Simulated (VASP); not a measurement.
# AgI (F-43m) in VASP: a series of runs

AgI is run at these levels: HSE06; tasks: single point, relaxation of cell and atoms.

Everything below comes from runs of VASP 6.6.1. Logs are shortened: lines on timing, memory, paths and dates and some standing lists are left out, and cuts for length are marked.

## Step 1: The cell of the first run

The structure is cubic, space group F-43m (No. 216). Conventional cell: a = 6.626 Å, b = 6.626 Å, c = 6.626 Å, α = 90.00°, β = 90.00°, γ = 90.00°. Ag (site symmetry -43m) has 4 I at 2.87 Å within 3.8 Å. I (site symmetry -43m) has 4 Ag at 2.87 Å within 3.8 Å.

## Step 2: Single point, HSE06

POSCAR reads:

```
AgI
1.0
    0.0000000000      3.3128018719      3.3128018719
    3.3128018719      0.0000000000      3.3128018719
    3.3128018719      3.3128018719      0.0000000000
Ag I
1 1
Direct
    0.0000000000      0.0000000000      0.0000000000
    0.7500000000      0.7500000000      0.7500000000
```

INCAR.step1 reads:

```
SYSTEM = AgI
ALGO     = Normal         ! electronic algorithm
EDIFF    = 1E-5           ! SCF threshold, eV
ENCUT    = 400            ! plane-wave cutoff, eV
GGA      = PE             ! functional
GGA_COMPAT= .False.      
ISIF     = 2              ! what is computed and relaxed
ISMEAR   = 0              ! smearing method
LASPH    = .True.         ! aspherical terms in the spheres
LCHARG   = .False.        ! write CHGCAR
LREAL    = .False.        ! projectors in reciprocal space
LUSENCCL = .False.      
LWAVE    = .True.         ! write WAVECAR
NBANDS   = 16             ! bands
NELM     = 120            ! most SCF steps
PREC     = Accurate       ! precision mode
SIGMA    = 0.02           ! smearing width, eV
```

INCAR.step2 reads:

```
SYSTEM = AgI
ALGO     = Normal         ! electronic algorithm
EDIFF    = 1E-6           ! SCF threshold, eV
ENCUT    = 400            ! plane-wave cutoff, eV
GGA      = PE             ! functional
GGA_COMPAT= .False.      
HFSCREEN = 0.2079         ! screening, 1/A
ISIF     = 2              ! what is computed and relaxed
ISMEAR   = 0              ! smearing method
ISTART   = 1            
LASPH    = .True.         ! aspherical terms in the spheres
LCHARG   = .False.        ! write CHGCAR
LHFCALC  = .True.         ! exact exchange
LREAL    = .False.        ! projectors in reciprocal space
LUSENCCL = .False.      
LWAVE    = .False.        ! write WAVECAR
NBANDS   = 16             ! bands
NELM     = 120            ! most SCF steps
PREC     = Accurate       ! precision mode
PRECFOCK = Normal       
SIGMA    = 0.02           ! smearing width, eV
```

KPOINTS reads:

```
k-points
0
Gamma
  4 4 4
  0 0 0
```

Potentials or basis: VASP PAW PBE potentials, release 64 (Ag, I).

Started as:

```bash
$ cat potpaw_PBE.64/Ag/POTCAR potpaw_PBE.64/I/POTCAR > POTCAR
$ cp INCAR.step1 INCAR
$ mpirun -np 1 vasp_std > vasp.out
$ cp INCAR.step2 INCAR
$ mpirun -np 1 vasp_std > vasp.out
```

OUTCAR:

```text
SYSTEM = AgI
   EDIFF = 1E-6
   ENCUT = 400
   GGA = PE
   HFSCREEN = 0.2079
   ISIF = 2
   ISMEAR = 0
   ISTART = 1
   LASPH = .True.
   LHFCALC = .True.
   LREAL = .False.
   NELM = 120
   PREC = Accurate
   PRECFOCK = Normal

 ion  position               nearest neighbor table
   1  0.000  0.000  0.000-   2 2.87   2 2.87   2 2.87   2 2.87
   2  0.750  0.750  0.750-   1 2.87   1 2.87   1 2.87   1 2.87

  LATTYP: Found a face centered cubic cell.
 ALAT       =     6.6256037438

  Lattice vectors:

 A1 = (   0.0000000000,   3.3128018719,   3.3128018719)
 A2 = (   3.3128018719,   0.0000000000,   3.3128018719)
 A3 = (   3.3128018719,   3.3128018719,   0.0000000000)

Analysis of symmetry for initial positions (statically):
=====================================================================
 Subroutine PRICEL returns:
 Original cell was already a primitive cell.

 Routine SETGRP: Setting up the symmetry group for a
 face centered cubic supercell.

 Subroutine GETGRP returns: Found 24 space group operations
 (whereof 24 operations were pure point group operations)
 out of a pool of 48 trial point group operations.

The static configuration has the point symmetry T_d .

Analysis of symmetry for dynamics (positions and initial velocities):
=====================================================================
 Subroutine PRICEL returns:
 Original cell was already a primitive cell.

 Routine SETGRP: Setting up the symmetry group for a
 face centered cubic supercell.

 Subroutine GETGRP returns: Found 24 space group operations
 (whereof 24 operations were pure point group operations)
 out of a pool of 48 trial point group operations.

The dynamic configuration has the point symmetry T_d .

 Subroutine INISYM returns: Found 24 space group operations
 (whereof 24 operations are pure point group operations),
 and found     1 'primitive' translations

----------------------------------------------------------------------------------------

                                     Primitive cell

  volume of cell :      72.7137

  direct lattice vectors                    reciprocal lattice vectors
     0.000000000  3.312801872  3.312801872    -0.150929642  0.150929642  0.150929642
     3.312801872  0.000000000  3.312801872     0.150929642 -0.150929642  0.150929642
     3.312801872  3.312801872  0.000000000     0.150929642  0.150929642 -0.150929642

  length of vectors
[... 73 lines left out ...]
   POTIM  = 0.5000    time-step for ionic-motion
   TEBEG  =    0.0;   TEEND  =   0.0 temperature during run
   PSTRESS=    0.0 pullay stress
   NELECT =      18.0000    total number of electrons
   NUPDOWN=      -1.0000    fix difference up-down
   EMIN   =  10.00;   EMAX   =-10.00  energy-range for DOS
   EFERMI =   0.00;   METHOD = LEGACY
   ISMEAR =     0;   SIGMA  =   0.02  broadening in eV -4-tet -1-fermi 0-gaus
   EFERMI_NEDOS =   21; number of points for ismear=-14 and -15
   IALGO  =     38    algorithm
   IMIX   =      1    mixing-type and parameters
     AMIX     =   0.40;   BMIX     =  1.00
     AMIX_MAG =   1.60;   BMIX_MAG =  1.00
  volume/ion in A,a.u.               =      36.36       245.35
  Fermi-wavevector in a.u.,A,eV,Ry     =   1.027922  1.942491 14.376240  1.056624
  Thomas-Fermi vector in A             =   2.161892
   LORBIT       =      0    0 simple, 1 ext, 2 COOP (PROOUT), +10 PAW based schemes
   GGA     = PE    functional components
   LHFCALC =     T    Hartree Fock is set to
   PRECFOCK=normal    Normal, Fast or Accurate (Low or Medium for compatibility)
   ENCUT4O =  -1.0   cutoff for four orbital integrals eV
   NKREDX  =     1    reduce k-point grid by
   NKREDY  =     1    reduce k-point grid by
   NKREDZ  =     1    reduce k-point grid by
   AEXX    =    0.2500 exact exchange contribution
   HFSCREEN=    0.2079 screening length (either q_TF or 0.3 A-1)
   HFSCREENC=   0.2079 screening length for correlation (either q_TF or 0.3 A-1)
   ENCUTFOCK=  -1.0 apply spherical cutoff to Coloumb kernel
   IVDW    =     0    specifies the selected vdW correction
   LEPSILON=     F    determine dielectric tensor
   LRPA    =     F    only Hartree local field effects (RPA)
 non-spin polarized calculation
 Gauss-broadening in eV      SIGMA  =   0.02
  energy-cutoff  :      400.00
  volume of cell :       72.71
 maximum number of plane-waves:      1363
 NGX is ok and might be reduce to    32
  NGX = 24; NGY = 24; NGZ = 24

 number of electron      17.9999992 magnetization

 Free energy of the ion-electron system (eV)
  ---------------------------------------------------
  ext. energy  EPLUGINS =         0.00000000
  ---------------------------------------------------
  free energy    TOTEN  =        -5.72565778 eV

  energy without entropy =       -5.72565778  energy(sigma->0) =       -5.72565778

 E-fermi :   1.8569     XC(G=0):  -6.7992

 val. band max:        1.7334709925   @ k =   0.0000   0.0000   0.0000
 cond. band min:       4.2203241520   @ k =   0.0000   0.0000   0.0000
 fundamental gap:      2.4868531595
 Fermi energy:         1.8569420852

 k-point     1 :       0.0000    0.0000    0.0000
  band No.  band energies     occupation
      1     -11.6161      2.00000
      2      -2.7262      2.00000
      3      -2.7262      2.00000
      4      -2.7262      2.00000
      5      -1.7538      2.00000
      6      -1.7538      2.00000
[... 129 lines left out ...]
      3      -2.2544      2.00000
      4      -2.1111      2.00000
      5      -1.8139      2.00000
      6      -1.4858      2.00000
[... 8 lines left out ...]
     15      14.5331      0.00000
     16      14.6332      0.00000

------------------------ aborting loop because EDIFF is reached ----------------------------------------

  FORCE on cell =-STRESS in cart. coord.  units (eV):
  Direction    XX          YY          ZZ          XY          YZ          ZX
  --------------------------------------------------------------------------------------
  -------------------------------------------------------------------------------------
  Total       -0.0915197     -0.0915197     -0.0915197     -0.0000000     -0.0000000     -0.0000000
  in kB       -2.0165498     -2.0165498     -2.0165498     -0.0000000     -0.0000000     -0.0000000
  external PRESSURE =      -2.0165498 kB  Pullay stress =       0.0000000 kB

 VOLUME and BASIS-vectors are now :
 -----------------------------------------------------------------------------
  energy-cutoff  :      400.00
  volume of cell :       72.71
      direct lattice vectors                 reciprocal lattice vectors
     0.000000000  3.312801872  3.312801872    -0.150929642  0.150929642  0.150929642
     3.312801872  0.000000000  3.312801872     0.150929642 -0.150929642  0.150929642
     3.312801872  3.312801872  0.000000000     0.150929642  0.150929642 -0.150929642

 POSITION                                       TOTAL-FORCE (eV/Angst)
 -----------------------------------------------------------------------------------
      0.00000      0.00000      0.00000         0.000000      0.000000      0.000000
      4.96920      4.96920      4.96920        -0.000000     -0.000000     -0.000000
 -----------------------------------------------------------------------------------
    total drift:                                0.000082      0.000004      0.000018

  FREE ENERGIE OF THE ION-ELECTRON SYSTEM (eV)
  ---------------------------------------------------
  free  energy   TOTEN  =        -5.7256577826 eV

  energy  without entropy=       -5.7256577826  energy(sigma->0) =       -5.72565778
```

OUTCAR.step1:

```text
SYSTEM = AgI
   EDIFF = 1E-5
   ENCUT = 400
   GGA = PE
   ISIF = 2
   ISMEAR = 0
[... 356 lines left out ...]
      0.00000      0.00000      0.00000         0.000000      0.000000      0.000000
      4.96920      4.96920      4.96920        -0.000000     -0.000000     -0.000000
 -----------------------------------------------------------------------------------
    total drift:                               -0.000000     -0.000000     -0.000000

  FREE ENERGIE OF THE ION-ELECTRON SYSTEM (eV)
  ---------------------------------------------------
  free  energy   TOTEN  =        -4.7760494275 eV

  energy  without entropy=       -4.7760494275  energy(sigma->0) =       -4.77604943
```

It took 2.5 min on 1 × NVIDIA H100 80GB with 1 thread of AMD EPYC 7R13 (Zen 3), shared host; peak memory 1.3 GiB.

What came out:

- Free energy: -5.7257 eV
- Pressure: -0.2 GPa
- Band gap on the k mesh: 2.49 eV

Caveat: the PAW data sets were made with another functional, which shifts forces and pressure a little; spin-orbit coupling is left out, which moves the levels of the heavy elements.

## Step 3: Relaxation of cell and atoms, HSE06

This run uses another cell than the first one, of 35.36 Å³/atom.

POSCAR reads:

```
AgI
1.0
    0.0000000000      3.2820957782      3.2820957782
    3.2820957782      0.0000000000      3.2820957782
    3.2820957782      3.2820957782      0.0000000000
Ag I
1 1
Direct
    0.0000000000      0.0000000000      0.0000000000
    0.7500000000      0.7500000000      0.7500000000
```

INCAR.step1 reads:

```
SYSTEM = AgI
ALGO = Normal
EDIFF = 1E-5
EDIFFG = -0.005
ENCUT = 500
GGA = PE
GGA_COMPAT = .False.
IBRION = 2
ISIF = 3
ISMEAR = 0
LASPH = .True.
LCHARG = .False.
LREAL = .False.
LUSENCCL = .False.
LWAVE = .True.
NBANDS = 16
NELM = 120
NELMIN = 4
NSW = 100
PREC = Accurate
SIGMA = 0.02
```

INCAR.step2 reads:

```
SYSTEM = AgI
ALGO = Normal
EDIFF = 1E-7
EDIFFG = -0.005
ENCUT = 500
GGA = PE
GGA_COMPAT = .False.
HFSCREEN = 0.2079
IBRION = 2
ISIF = 3
ISMEAR = 0
ISTART = 1
LASPH = .True.
LCHARG = .False.
LHFCALC = .True.
LREAL = .False.
LUSENCCL = .False.
LWAVE = .False.
NELM = 120
NELMIN = 4
NSW = 35
PREC = Accurate
PRECFOCK = Normal
SIGMA = 0.02
```

KPOINTS is that of step 2.

Potentials or basis: VASP PAW PBE potentials, release 64 (Ag, I).

Started as:

```bash
$ cat potpaw_PBE.64/Ag/POTCAR potpaw_PBE.64/I/POTCAR > POTCAR
$ cp INCAR.step1 INCAR
$ mpirun -np 1 vasp_std > vasp.out
$ cp INCAR.step2 INCAR
$ mpirun -np 1 vasp_std > vasp.out
```

Wall time 14 min (1 × NVIDIA H100 80GB with 1 thread of AMD EPYC 7R13 (Zen 3), shared host); peak memory 1.3 GiB.

Results (log left out):

```
Free energy                           : -5.7270 eV
Relaxed volume                        : 36.30 Å³/atom
Relaxed cell                          : a = 4.683 Å, b = 4.683 Å, c = 4.683 Å, α = 60.00°, β = 60.00°, γ = 60.00°
Space group after relaxing (to 0.1 Å) : F-43m (No. 216)
Energy gained by relaxing             : 2.1 meV/atom
Ionic steps                           : 3
Pressure after relaxing               : 0.0 GPa
Band gap on the k mesh                : 2.49 eV
```

The path:
```
step  energy change (eV)  largest force (eV/Å)  pressure (GPa)  volume (Å³)
   1              0.0000                0.0000            0.72        70.71
   2             -0.0041                0.0000            0.09        72.35
   3             -0.0041                0.0000           -0.01        72.61
```

Final structure:
```
CELL_PARAMETERS angstrom
0.00000 3.31116 3.31116
3.31116 0.00000 3.31116
3.31116 3.31116 0.00000
ATOMIC_POSITIONS crystal
Ag 0.00000 0.00000 0.00000
I 0.75000 0.75000 0.75000
```

Levels at points of the mesh, in eV from the valence-band top:
```
           k point  band 5  band 6  band 7  band 8  band 9  band 10  band 11  band 12  band 13
(0.00, 0.00, 0.00)   -3.49   -3.49    0.00    0.00    0.00     2.49     7.03     7.03     7.03
(0.50, 0.00, 0.00)   -3.47   -3.47   -3.37   -0.68   -0.68     3.97     7.47     7.47     8.28
(0.50, 0.50, 0.00)   -3.42   -3.37   -2.74   -1.72   -1.72     4.75     5.04     9.58    10.89
```

Caveat: the PAW data sets were made with another functional, which shifts forces and pressure a little; spin-orbit coupling is left out, which moves the levels of the heavy elements.
